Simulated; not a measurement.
# RbScS₂: all-electron results

```
Rb Sc S
1.0
     1.91495    1.10560    7.55200
    -1.91495    1.10560    7.55200
     0.00000   -2.21119    7.55200
Rb Sc S
1 1 2
Direct
  0.00000 0.00000 0.00000
  0.50000 0.50000 0.50000
  0.22811 0.22811 0.22811
  0.77189 0.77189 0.77189
```

Atoms are numbered in the order listed.

The structure is an experimental refinement, used without relaxation.

Levels of theory: DFT, PBE, all-electron LAPW, scalar-relativistic; DFT, PBE, PAW with the program's default frozen-core files, scalar-relativistic; DFT, PBE, all-electron PAW with datasets made for the crystal, scalar-relativistic.

For LAPW: a Γ-centred 9×9×9 k mesh, Fermi–Dirac smearing of 0.01 eV, basis error target 0.5 meV/atom, no spin polarisation. PAW takes a cutoff of 420 eV at this cell. The crystal-made all-electron datasets (AE datasets) take a cutoff of 240 eV at this cell. The runs share mesh, smearing and spin set-up. Values come from LAPW unless marked.

Spin–orbit coupling is left out, which moves gradients at and beside heavy atoms by some per cent and at worst by a factor of two.

| Item | Value |
| --- | --- |
| Pressure at this cell | 1.40 GPa |
| Band gap | 1.74 eV, indirect from Γ to F (0.5, 0, 0.5) |
| Stress xx, yy, zz (compression positive) | 1.48, 1.48, 1.24 GPa |
| Largest force | 0.024 eV/Å on S3 |
| Smallest direct gap on the path | 2.48 eV |
| Löwdin charges (with 0.15 e of the cell spilling out of the atomic basis, so their sizes and signs hang on that basis) | Rb1 0.76, Sc2 0.91, S3 -0.76 e |
| Bader charges (from the PAW run) | Rb1 +0.77, Sc2 +1.81, S3 -1.29 e |
| Field gradients Vzz (crystal-made datasets) | Rb1 -8.62 (η = 0.00), Sc2 0.62 (η = 0.00), S3 -0.38 (η = 0.00) in 10²¹ V/m² |
| Volume per atom | 23.98 Å³ |

Run times: 3 timed runs behind this (inputs of 4 atoms) took 41 s to 1.8 min of wall time each, on one thread of Arm Neoverse V1. Launch command: `dft run input.yaml --threads 1 --pin off --max-ram 3072MiB --backend cpu --events-out ev --progress --plain --runs-dir out`. The hosts were shared, and the program was a development build.
